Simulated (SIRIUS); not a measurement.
**LiO: single point with PBE**

The system is LiO.

```
Li O
1.0
     2.53812    0.00000    0.00000
     0.00000    2.53812    0.00000
     0.00000    0.00000    2.53812
Li O
1 1
Direct
  0.48935 0.54891 0.46859
  0.01065 0.95109 0.03141
```

The cell comes from a database or a generator and needn't be the stable form of this composition.

The cell isn't the ideal one: atom 1 moved 0.30 Å.

```yaml
Program: SIRIUS 7.10.0
Task: single point
Functional: PBE
Potentials_or_basis: PseudoDojo 0.4.1 PBE standard (scalar relativistic)
Cutoff: 1152 eV
Density_cutoff: 4606 eV
k_mesh: 10 × 10 × 10
Occupations: fermi-dirac, width 0.05 eV
Spin: no spin polarisation
Libxc_names: "[\"XC_GGA_X_PBE\", \"XC_GGA_C_PBE\"]"
Energy_tol: 1e-08 Ha
Density_tol: 1e-06
Mixer: anderson
Mixing_beta: 0.7
Max_scf: 100
Radial_cutoff_for_the_potentials'_integrals: 6.5 bohr
```

```yaml
Pressure: -1.4 GPa
Largest_force: 0.480 eV/Å
Band_gap_on_the_k_mesh: none (metal or under the smearing width)
```

Forces in eV/Å, atoms in the order of the input:
```
Li   0.122 -0.355  0.299
O   -0.122  0.355 -0.299
```

Stress tensor (GPa, compression positive):
```
 0.18 -1.06  0.82
-1.06 -3.09 -2.73
 0.82 -2.73 -1.36
```

Wall time 100 s on 1 thread of Arm Neoverse V1 (shared host), peak memory 1 GiB.

Caveat: an odd number of electrons without spin polarisation forces a metal; a magnetic or distorted state may lie lower.
